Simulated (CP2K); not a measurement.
Wanted: the native input for a CP2K 2026.2 run.

```
Task                                   : band structure
Functional                             : TASK
Potentials or basis                    : POTENTIAL_UZH Ni GTH-SCAN-q18, O GTH-SCAN-q6; TZVP-MOLOPT-SR-GTH, TZVP-MOLOPT-SCAN-GTH basis
Density cutoff                         : 11565 eV
k mesh                                 : 11 × 11 × 6
Occupations                            : fermi-dirac, width 0.0259 eV
Spin                                   : collinear spin, ferromagnetic start
Starting moments                       : [1.0, 0.0, 0.0] μB
SCF solver                             : diagonalisation with k points
Quickstep method                       : GPW
EPS_DEFAULT                            : 1.0E-9
EPS_SCF                                : 1.0E-6
MAX_SCF                                : 150
SCF_GUESS                              : ATOMIC
k points reduced by the point group    : yes
Mesh centred on Gamma                  : yes
CHOLESKY                               : OFF
EPS_EIGVAL                             : 1.0E-7
MIXING METHOD                          : PULAY_MIXING
MIXING ALPHA                           : 0.4
NBUFFER                                : 6
NGRIDS                                 : 4
Basis sets                             : Ni TZVP-MOLOPT-SR-GTH-q18, O TZVP-MOLOPT-SCAN-GTH-q6
Potentials                             : Ni GTH-SCAN-q18 of POTENTIAL_UZH, O GTH-SCAN-q6 of POTENTIAL_UZH
MULTIPLICITY of the start              : 3
ADDED_MOS                              : [15, 17]
Points a segment of the path (NPOINTS) : 8
Bands added on the path                : 2
REL_CUTOFF (Ry)                        : 60 Ry
MIXING BETA (1/bohr)                   : 1.5 1/bohr
CUTOFF of the grids                    : 850 Ry
```

The system is NiO2.

```xyz
3
Lattice="2.7988 0.0000 0.0000 -1.3994 2.4238 0.0000 0.0000 0.0000 4.6183" Properties=species:S:1:pos:R:3 pbc="T T T"
Ni    0.0000    0.0000    2.3091
O     0.0000    1.6159    1.3576
O     1.3994    0.8079    3.2607
```

The cell comes from a database or a generator and needn't be the stable form of this composition.

One way to write it, as run:

nio2_bands.inp

```
&GLOBAL
  PROJECT nio2_bands
  RUN_TYPE ENERGY_FORCE
  PRINT_LEVEL LOW
&END GLOBAL
&FORCE_EVAL
  METHOD QS
  STRESS_TENSOR ANALYTICAL
  &DFT
    BASIS_SET_FILE_NAME BASIS_MOLOPT_UCL
    BASIS_SET_FILE_NAME BASIS_MOLOPT_UZH
    POTENTIAL_FILE_NAME POTENTIAL_UZH
    UKS T
    MULTIPLICITY 3
    &MGRID
      CUTOFF 850
      REL_CUTOFF 60
      NGRIDS 4
    &END MGRID
    &QS
      METHOD GPW
      EPS_DEFAULT 1.0E-9
    &END QS
    &KPOINTS
      SCHEME MONKHORST-PACK 11 11 6
      GAMMA_CENTERED T
      SYMMETRY T
      SYMMETRY_BACKEND SPGLIB
    &END KPOINTS
    &SCF
      SCF_GUESS ATOMIC
      EPS_SCF 1.0E-6
      MAX_SCF 150
      ADDED_MOS 15 17
      CHOLESKY OFF
      EPS_EIGVAL 1.0E-7
      &DIAGONALIZATION ON
        ALGORITHM STANDARD
      &END DIAGONALIZATION
      &MIXING ON
        METHOD PULAY_MIXING
        ALPHA 0.4
        BETA 1.5
        NBUFFER 6
      &END MIXING
      &SMEAR ON
        METHOD FERMI_DIRAC
        ELECTRONIC_TEMPERATURE 300.56
      &END SMEAR
    &END SCF
    &XC
      &XC_FUNCTIONAL
        &MGGA_X_TASK
        &END MGGA_X_TASK
        &LDA_C_PW
        &END LDA_C_PW
      &END XC_FUNCTIONAL
    &END XC
    &PRINT
      &KPOINTS ON
      &END KPOINTS
      &MULLIKEN ON
      &END MULLIKEN
      &MO ON
        ENERGIES T
        OCCUPATION_NUMBERS T
        &EACH
          QS_SCF 0
        &END EACH
        ADD_LAST NUMERIC
      &END MO
      &LOWDIN ON
      &END LOWDIN
      &HIRSHFELD ON
        SHAPE_FUNCTION DENSITY
      &END HIRSHFELD
      &BAND_STRUCTURE
        FILE_NAME bands.bs
        ADDED_MOS 2
        &KPOINT_SET
          UNITS B_VECTOR
          NPOINTS 8
          SPECIAL_POINT GAMMA 0.00000000 0.00000000 0.00000000
          SPECIAL_POINT M 0.50000000 0.00000000 0.00000000
          SPECIAL_POINT K 0.33333333 0.33333333 0.00000000
          SPECIAL_POINT GAMMA 0.00000000 0.00000000 0.00000000
          SPECIAL_POINT A 0.00000000 0.00000000 0.50000000
          SPECIAL_POINT L 0.50000000 0.00000000 0.50000000
          SPECIAL_POINT H 0.33333333 0.33333333 0.50000000
          SPECIAL_POINT A 0.00000000 0.00000000 0.50000000
        &END KPOINT_SET
        &KPOINT_SET
          UNITS B_VECTOR
          NPOINTS 8
          SPECIAL_POINT L 0.50000000 0.00000000 0.50000000
          SPECIAL_POINT M 0.50000000 0.00000000 0.00000000
        &END KPOINT_SET
        &KPOINT_SET
          UNITS B_VECTOR
          NPOINTS 8
          SPECIAL_POINT K 0.33333333 0.33333333 0.00000000
          SPECIAL_POINT H 0.33333333 0.33333333 0.50000000
        &END KPOINT_SET
      &END BAND_STRUCTURE
    &END PRINT
  &END DFT
  &SUBSYS
    &CELL
      A 2.7987818650 0.0000000000 0.0000000000
      B -1.3993909325 2.4238161948 0.0000000000
      C 0.0000000000 0.0000000000 4.6182730000
      PERIODIC XYZ
    &END CELL
    &COORD
      Ni  0.0000000000 0.0000000000 2.3091365000
      O   -0.0000000001 1.6158774633 1.3575921494
      O   1.3993909326 0.8079387315 3.2606808506
    &END COORD
    &KIND Ni
      BASIS_SET TZVP-MOLOPT-SR-GTH-q18
      POTENTIAL GTH-SCAN-q18
      MAGNETIZATION 1.0
    &END KIND
    &KIND O
      BASIS_SET TZVP-MOLOPT-SCAN-GTH-q6
      POTENTIAL GTH-SCAN-q6
    &END KIND
    &PRINT
      &ATOMIC_COORDINATES ON
      &END ATOMIC_COORDINATES
      &CELL ON
      &END CELL
    &END PRINT
  &END SUBSYS
  &PRINT
    &FORCES ON
    &END FORCES
    &STRESS_TENSOR ON
    &END STRESS_TENSOR
  &END PRINT
&END FORCE_EVAL
```

Potentials or basis: POTENTIAL_UZH Ni GTH-SCAN-q18, O GTH-SCAN-q6; TZVP-MOLOPT-SR-GTH, TZVP-MOLOPT-SCAN-GTH basis.

Command:

```console
$ OMP_NUM_THREADS=1 cp2k.psmp -i nio2_bands.inp -o nio2_bands.out
```

Results of the run:

```
Pressure          : 3.6 GPa
Largest force     : 0.124 eV/Å
Net moment        : 0.00 μB per cell
Absolute moment   : 0.00 μB per cell
Mulliken charges  : Ni +0.78; O -0.39 e
Hirshfeld charges : Ni +0.33; O -0.17 e
```

Caveat: Mulliken charges move with the basis; the potentials were made for another functional, which shifts forces and pressure; the basis of atomic orbitals isn't converged, which shifts pressures, moduli and gaps.

It took 4.4 min on 1 thread of Arm Neoverse V2, with other jobs on the host, peak memory 0.5 GiB.
